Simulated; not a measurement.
Ge2Mo, 3 atoms in the cell. The structure is tetragonal, space group I4/mmm (No. 139). Conventional cell: a = 3.320 Å, b = 3.320 Å, c = 8.186 Å, α = 90.00°, β = 90.00°, γ = 90.00°. Mo (site symmetry 4/mmm) has 10 Ge at 2.70 to 2.77 Å as nearest neighbours. Ge (site symmetry 4mm) has 5 Ge at 2.65 to 2.76 Å and 5 Mo at 2.70 to 2.77 Å as nearest neighbours. The cell comes from a database or a generator and needn't be the stable form of this composition.

```yaml
Program: an electronic-structure code
Task: single point
Functional: PBE
Potentials_or_basis: built-in PAW
Cutoff: "420 eV (not typed: the program's choice for these potentials)"
k_mesh: 11 × 11 × 11
Occupations: gaussian, width 0.014 eV
Spin: no spin polarisation
```

Potentials or basis: built-in PAW.

The run is started by

```sh
$ dft run input.yaml --threads 2 --pin off --max-ram 5632MiB --backend cpu --events-out ev --progress --plain --runs-dir out
```

Hardware: 2 threads of Arm Neoverse V1, with other jobs on the host.

Q: How long does it take, and how much memory?

A: Run time: 4.3 s on 2 threads of Arm Neoverse V1 (shared host), peak memory 0.4 GiB. Counts: scf iterations 6, plane waves 897, k points 126, bands 26.
